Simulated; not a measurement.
Set up this calculation, as the native input.

- Task: relaxation of cell and atoms
- Functional: revPBE
- Dispersion: D4
- Potentials or basis: built-in PAW
- Cutoff: 420 eV (not typed: the program's choice for these potentials)
- k mesh: 9 × 9 × 9
- Occupations: fermi-dirac, width 0.05 eV
- Spin: collinear spin, ferromagnetic start
- Starting moments: [0.0, 3.0, 0.0, 0.0] μB

CrAuS2:

```xyz
4
Lattice="1.7706 1.0223 7.1080 -1.7706 1.0223 7.1080 0.0000 -2.0445 7.1080" Properties=species:S:1:pos:R:3 pbc="T T T"
Au    0.0000    0.0000    0.0000
Cr    0.0000    0.0000   10.6620
S     0.0000    0.0000    2.2962
S     0.0000    0.0000   19.0279
```

The cell comes from a database or a generator and needn't be the stable form of this composition.

One way to write it, as run:

input.yaml

```yaml
crystal:
  lattice:
    - [1.77062086, 1.0222684302, 7.1080330971]
    - [-1.77062086, 1.0222684302, 7.1080330971]
    - [0.0, -2.0445368603, 7.1080330971]
  atoms:
    - { symbol: Au, position: [0.0, 0.0, 0.0] }
    - { symbol: Cr, position: [0.5, 0.5, 0.5], spin: 3.0 }
    - { symbol: S, position: [0.10768154, 0.10768154, 0.10768154] }
    - { symbol: S, position: [0.89231846, 0.89231846, 0.89231846] }
hamiltonian:
  xc: revpbe
  pseudopotentials: { kind: paw }
  dispersion: d4
magnetization:
  spin_polarized: true
kpoints:
  mp_grid: { grid: [9, 9, 9] }
scf:
  occupations: { method: fermi_dirac, width: 0.05 }
output:
  forces: true
  stress: true
relax:
  f_tol: 0.01
  max_steps: 40
  cell: { stress_tol: 0.05 }
```

Potentials or basis: built-in PAW.

Command:

```console
$ dft run input.yaml --threads 2 --pin off --max-ram 5632MiB --backend cpu --events-out ev --progress --plain --runs-dir out
```

Results of the run:

| Item | Value |
| --- | --- |
| Relaxed volume | 18.15 Å³/atom |
| Relaxed cell | a = 7.408 Å, b = 7.408 Å, c = 7.408 Å, α = 26.75°, β = 26.75°, γ = 26.75° |
| Space group after relaxing (to 0.05 Å) | R-3m (No. 166) |
| Energy gained by relaxing | 17.8 meV/atom |
| Ionic steps | 6 |
| Pressure after relaxing | 0.0 GPa |
| Net moment | 3.00 μB per cell |
| Absolute moment | 3.19 μB per cell |
| Site moments | Au +0.01; Cr +2.57; S -0.02 μB |

Caveat: the plane-wave basis is chosen anew once the cell has moved, so the energies of steps on either side of that aren't comparable; a cell with one magnetic atom can't hold antiferromagnetic order, which such compounds often take; the PAW data sets come from PBE, with cores solved anew for the run's functional, which leaves a small shift of forces and pressure.

Wall time 40 s on 2 threads of Intel(R) Xeon(R) Platinum 8488C (Sapphire Rapids) (shared host), peak memory 0.65 GiB.
